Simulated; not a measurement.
## Two inputs for TiO2 with Al replacing Ti

This input was run with an electronic-structure code:

```yaml
crystal:
  lattice:
    - [4.5922, 4.5922, 0.0]
    - [-4.5922, 4.5922, 0.0]
    - [0.0, 0.0, 8.8722]
  atoms:
    - { symbol: Al, position: [0.0, 0.0, 0.0], spin: 1.0 }
    - { symbol: Ti, position: [0.0, 0.0, 0.3333333333] }
    - { symbol: Ti, position: [0.0, 0.0, 0.6666666667] }
    - { symbol: Ti, position: [0.5, 0.5, 0.0] }
    - { symbol: Ti, position: [0.5, 0.5, 0.3333333333] }
    - { symbol: Ti, position: [0.5, 0.5, 0.6666666667] }
    - { symbol: Ti, position: [0.5, 0.0, 0.1666666667] }
    - { symbol: Ti, position: [0.5, 0.0, 0.5] }
    - { symbol: Ti, position: [0.5, 0.0, 0.8333333333] }
    - { symbol: Ti, position: [0.0, 0.5, 0.1666666667] }
    - { symbol: Ti, position: [0.0, 0.5, 0.5] }
    - { symbol: Ti, position: [0.0, 0.5, 0.8333333333] }
    - { symbol: O, position: [0.30496, 0.0, 0.0] }
    - { symbol: O, position: [0.30496, 0.0, 0.3333333333] }
    - { symbol: O, position: [0.30496, 0.0, 0.6666666667] }
    - { symbol: O, position: [0.80496, 0.5, 0.0] }
    - { symbol: O, position: [0.80496, 0.5, 0.3333333333] }
    - { symbol: O, position: [0.80496, 0.5, 0.6666666667] }
    - { symbol: O, position: [0.5, 0.30496, 0.1666666667] }
    - { symbol: O, position: [0.5, 0.30496, 0.5] }
    - { symbol: O, position: [0.5, 0.30496, 0.8333333333] }
    - { symbol: O, position: [0.0, 0.80496, 0.1666666667] }
    - { symbol: O, position: [0.0, 0.80496, 0.5] }
    - { symbol: O, position: [0.0, 0.80496, 0.8333333333] }
    - { symbol: O, position: [0.69504, 0.0, 0.0] }
    - { symbol: O, position: [0.69504, 0.0, 0.3333333333] }
    - { symbol: O, position: [0.69504, 0.0, 0.6666666667] }
    - { symbol: O, position: [0.19504, 0.5, 0.0] }
    - { symbol: O, position: [0.19504, 0.5, 0.3333333333] }
    - { symbol: O, position: [0.19504, 0.5, 0.6666666667] }
    - { symbol: O, position: [0.5, 0.69504, 0.1666666667] }
    - { symbol: O, position: [0.5, 0.69504, 0.5] }
    - { symbol: O, position: [0.5, 0.69504, 0.8333333333] }
    - { symbol: O, position: [0.0, 0.19504, 0.1666666667] }
    - { symbol: O, position: [0.0, 0.19504, 0.5] }
    - { symbol: O, position: [0.0, 0.19504, 0.8333333333] }
magnetization:
  spin_polarized: true
kpoints:
  mp_grid: { grid: [3, 3, 2] }
scf:
  occupations: { method: fermi_dirac, width: 0.01 }
hamiltonian:
  xc: pbe
  pseudopotentials: { kind: paw }
output:
  forces: true
  stress: true
  populations: true
  efg:
    quadrupole_moments_barn: { Al: 0.1466, Ti: 0.247, O: -0.02558 }
    contact_densities: true
basis:
  ecutwfc: "250 eV"
```

```sh
dft run input.yaml --threads 4 --pin off --max-ram 8192MiB --backend cpu --events-out ev --progress --plain --runs-dir out
```

It converged. Of its output the block on the nuclei alone is shown, without the SCF iterations, energies, forces and stress (one atom of each set, the first 14 sets):

```
--- PAW observables at the nuclei: V_zz in 10²¹ V/m², potentials from the cell's mean, atoms counted from 1 ---
  atom   1  Al V_zz =    +0.708289   η = 0.8129   by run symmetry: allowed   C_q = +2.5107 MHz
            electrostatic potential = -1230.132212 V   contact ρ = 10078.015724 e/Å³   contact ρ_s (e/Å³): all electrons -0.000013, valence -0.000013
  atom   2  Ti V_zz =    -2.662716   η = 0.2918   by run symmetry: allowed   C_q = -15.9029 MHz
            electrostatic potential = -2524.757146 V   contact ρ = 56792.482768 e/Å³   contact ρ_s (e/Å³): all electrons -0.000004, valence -0.000006
  atom   4  Ti V_zz =    -1.998395   η = 0.3041   by run symmetry: allowed   C_q = -11.9353 MHz
            electrostatic potential = -2524.548781 V   contact ρ = 56792.219390 e/Å³   contact ρ_s (e/Å³): all electrons -0.000003, valence -0.000006
  atom   5  Ti V_zz =    -2.053381   η = 0.2942   by run symmetry: allowed   C_q = -12.2637 MHz
            electrostatic potential = -2524.537115 V   contact ρ = 56792.219196 e/Å³   contact ρ_s (e/Å³): all electrons -0.000003, valence -0.000004
  atom   7  Ti V_zz =    -2.328609   η = 0.6387   by run symmetry: allowed   C_q = -13.9075 MHz
            electrostatic potential = -2524.712949 V   contact ρ = 56792.214749 e/Å³   contact ρ_s (e/Å³): all electrons -0.000004, valence -0.000006
  atom   8  Ti V_zz =    -2.268194   η = 0.4310   by run symmetry: allowed   C_q = -13.5466 MHz
            electrostatic potential = -2524.593343 V   contact ρ = 56792.216163 e/Å³   contact ρ_s (e/Å³): all electrons +0.000000, valence -0.000001
  atom  10  Ti V_zz =    -1.313867   η = 0.9582   by run symmetry: allowed   C_q = -7.8470 MHz
            electrostatic potential = -2524.730344 V   contact ρ = 56792.395144 e/Å³   contact ρ_s (e/Å³): all electrons -0.000006, valence -0.000010
  atom  11  Ti V_zz =    -2.032021   η = 0.2049   by run symmetry: allowed   C_q = -12.1361 MHz
            electrostatic potential = -2524.571320 V   contact ρ = 56792.225532 e/Å³   contact ρ_s (e/Å³): all electrons -0.000000, valence -0.000001
  atom  13  O  V_zz =    +1.740440   η = 0.1881   by run symmetry: allowed   C_q = -1.0765 MHz
            electrostatic potential = -621.797881 V   contact ρ = 2158.211567 e/Å³   contact ρ_s (e/Å³): all electrons +0.000010, valence +0.000029
  atom  14  O  V_zz =    +1.515576   η = 0.1992   by run symmetry: allowed   C_q = -0.9374 MHz
            electrostatic potential = -621.596957 V   contact ρ = 2158.297425 e/Å³   contact ρ_s (e/Å³): all electrons +0.000001, valence +0.000005
  atom  16  O  V_zz =    +1.387365   η = 0.0456   by run symmetry: allowed   C_q = -0.8581 MHz
            electrostatic potential = -621.527041 V   contact ρ = 2158.384212 e/Å³   contact ρ_s (e/Å³): all electrons +0.000012, valence +0.000028
  atom  17  O  V_zz =    +1.678526   η = 0.4930   by run symmetry: allowed   C_q = -1.0382 MHz
            electrostatic potential = -621.536361 V   contact ρ = 2158.278662 e/Å³   contact ρ_s (e/Å³): all electrons +0.000002, valence +0.000006
  atom  19  O  V_zz =    +1.554492   η = 0.3102   by run symmetry: allowed   C_q = -0.9615 MHz
            electrostatic potential = -621.518076 V   contact ρ = 2158.323563 e/Å³   contact ρ_s (e/Å³): all electrons +0.000005, valence +0.000014
  atom  20  O  V_zz =    +1.684177   η = 0.5499   by run symmetry: allowed   C_q = -1.0417 MHz
            electrostatic potential = -621.493242 V   contact ρ = 2158.265952 e/Å³   contact ρ_s (e/Å³): all electrons -0.000001, valence -0.000001
```

Question: Can these gradients be trusted, and how do they compare with a run on standard settings?

Answer: Not as converged values. Against the standard input the change is `basis.ecutwfc`: not typed → 250 eV. A site carries the number of its first atom; V_zz in 10²¹ V/m².

| site | V_zz standard | η standard | V_zz here | η here |
| --- | --- | --- | --- | --- |
| Al | 0.71 | 0.89 | 0.71 | 0.81 |
| Ti4 | -2.19 | 0.25 | -2.00 | 0.30 |
| Ti7 | -2.57 | 0.59 | -2.33 | 0.64 |
| Ti10 | 1.48 | 0.96 | -1.31 | 0.96 |
| O13 | 2.29 | 0.08 | 1.74 | 0.19 |
| O14 | 1.91 | 0.25 | 1.52 | 0.20 |
| O16 | 1.76 | 0.06 | 1.39 | 0.05 |
| O17 | 2.07 | 0.51 | 1.68 | 0.49 |
| O19 | 1.94 | 0.35 | 1.55 | 0.31 |
| O20 | 2.09 | 0.56 | 1.68 | 0.55 |
| O22 | 1.25 | 0.09 | 0.93 | 0.20 |
| O23 | 2.12 | 0.36 | 1.72 | 0.35 |

The largest change of V_zz along a kept axis is on O13, from 2.29 to 1.74. In per cent, |V_zz| changes by -10 to -9 on Ti, -24 to -19 on O (all sites that start above 2). On O22 V_xx and V_yy change places (or their axes turn by over 50°), so the two values of η hide a larger change. On Ti10 the largest principal value lies along another axis in the second run, so the two V_zz can't be compared directly. The table leaves out 4 of the 16 sites, with |V_zz| up to 2.94; their tensors move by 0.28 at most along any direction. The statements above cover all sites. Its pressure is -5 GPa, against 4 GPa in the reference run. SCF iterations: 24 and 20. New warnings: cutoff below recommended. In the changed run the cutoff of 250 eV lies below the one recommended for these PAW files, so its values aren't converged ones.

On the reference run: The defect repeats with the cell of 36 atoms, so it feels its images: sites between two images don't show the values beside a lone defect, and zeros or small values of η there can come from the images' arrangement. O and Ti carry a gradient in the pure host already, so the values there aren't the defect's effect alone. The defect cell has no gap above 0.1 eV on its mesh, so the values can hang on the smearing and the k-mesh. The start moments die out, and the run ends without spin. The neighbours have not yet relaxed around the defect (largest force 0.91 eV/Å), so a real crystal will differ.

Cost: of two timed runs behind this (inputs of 36 atoms), the shorter needed 14 s of wall time and the longer 34 s, on 4 threads of Intel Xeon 6975P-C (Granite Rapids). The machines were shared with other jobs. The program was a development build.
